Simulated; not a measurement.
# NaGdO2: the cost of one run

Method: DFT PBE+U, PAW, plane waves, scalar-relativistic; U − J = 4.9 eV on Gd f.

### Step 1. The starting structure

The structure is tetragonal, space group I4_1/amd (No. 141). The conventional cell has a = 4.661 Å, b = 4.661 Å, c = 10.519 Å, α = 90.00°, β = 90.00°, γ = 90.00°. O (site symmetry 2mm) has 3 Gd at 2.30 to 2.35 Å and 2 Na at 2.35 Å as nearest neighbours. Around Gd (site symmetry -4m2) lie 6 O at 2.30 to 2.35 Å. Na (site symmetry -4m2) has 4 O at 2.35 Å as nearest neighbours.

Coordinates:

```cif
data_structure
_symmetry_space_group_name_H-M 'I4_1/amd:1'
_symmetry_Int_Tables_number 141
_cell_length_a 4.6607
_cell_length_b 4.6607
_cell_length_c 10.5191
_cell_angle_alpha 90.000
_cell_angle_beta 90.000
_cell_angle_gamma 90.000
_cell_volume 228.50
loop_
_atom_site_label
_atom_site_type_symbol
_atom_site_symmetry_multiplicity
_atom_site_Wyckoff_symbol
_atom_site_fract_x
_atom_site_fract_y
_atom_site_fract_z
_atom_site_occupancy
O1 O 8 e 0.00000 0.00000 0.21900 1
Gd1 Gd 4 a 0.00000 0.00000 0.00000 1
Na1 Na 4 b 0.50000 0.50000 0.00000 1
```

Labels such as Na8 number the atoms in the order of the input file.

The first starts: parallel moments, plain SCF; opposed moments +-, plain SCF; no spin polarisation; spin on, no moments given (the program may seed its own), plain SCF. Further starts follow from what these give.

A plain SCF has the search for lower states switched off and ends at the first converged state. 

Site moments are integrals over atomic spheres and don't add up to the total.

### Step 2. Parallel moments, plain SCF

File input.yaml:

```yaml
crystal:
  lattice:
    - [-2.33035, 2.33035, 5.25955]
    - [2.33035, -2.33035, 5.25955]
    - [2.33035, 2.33035, -5.25955]
  atoms:
    - { symbol: O, position: [0.219, 0.219, 0.0] }
    - { symbol: O, position: [0.969, 0.469, 0.5] }
    - { symbol: O, position: [0.531, 0.031, 0.5] }
    - { symbol: O, position: [0.781, 0.781, 0.0] }
    - { symbol: Gd, position: [0.0, 0.0, 0.0], spin: 7.0 }
    - { symbol: Gd, position: [0.75, 0.25, 0.5], spin: 7.0 }
    - { symbol: Na, position: [0.5, 0.5, 0.0] }
    - { symbol: Na, position: [0.25, 0.75, 0.5] }
magnetization:
  spin_polarized: true
hamiltonian:
  xc: pbe
  pseudopotentials: { kind: paw }
  hubbard: { sites: [{ species: Gd, l: f, u_eff: 4.9 }] }
basis:
  ecutwfc: 420
kpoints:
  mp_grid: { grid: [4, 4, 6] }
scf:
  occupations: { method: fermi_dirac, width: 0.02 }
  lower_state_search: "off"
output:
  forces: true
  stress: true
```

**Question.** How long does this run take on 2 threads of an Arm CPU, shared host, and how much memory does it need?

About 43 s, with a peak of 0.78 GiB.
